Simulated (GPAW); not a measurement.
# TiPd: single point with PBEsol

Crystal: TiPd.

```
CELL_PARAMETERS angstrom
3.18000 0.00000 0.00000
0.00000 3.18000 0.00000
0.00000 0.00000 3.18000
ATOMIC_POSITIONS crystal
Pd 0.00000 0.00000 0.00000
Ti 0.50000 0.50000 0.50000
```

```json
{
  "Program": "GPAW 26.7.0",
  "Task": "single point",
  "Functional": "PBEsol",
  "Potentials or basis": "PAW data sets generated in the run's folder for this functional",
  "Cutoff": "600 eV",
  "Basis": "pw",
  "k mesh": "8 × 8 × 8",
  "Occupations": "fermi-dirac, width 0.05 eV",
  "Spin": "no spin polarisation",
  "Maxiter": "150"
}
```

- Pressure: -6.8 GPa
- Band gap on the k mesh: none (metal or under the smearing width)

Levels at points of the mesh, in eV from the Fermi level:
```
           k point  band 11  band 12  band 13  band 14  band 15  band 16  band 17  band 18
(0.00, 0.00, 0.00)    -2.95    -2.95    -2.95     0.48     0.48     2.15     2.15     2.15
(0.50, 0.00, 0.00)    -3.25    -3.25    -2.56    -0.82    -0.53     0.40     0.40     1.55
(0.50, 0.50, 0.00)    -3.88    -1.89    -0.69     0.48     0.48     0.90     2.19     2.19
(0.50, 0.50, 0.50)    -1.84    -1.84    -1.65    -1.65    -1.65     2.35     2.35     6.78
```

Wall time 34 s on 1 thread of Intel(R) Xeon(R) Platinum 8259CL CPU @ 2.50GHz (Skylake/Cascade Lake), with other jobs on the host, peak memory 0.16 GiB.
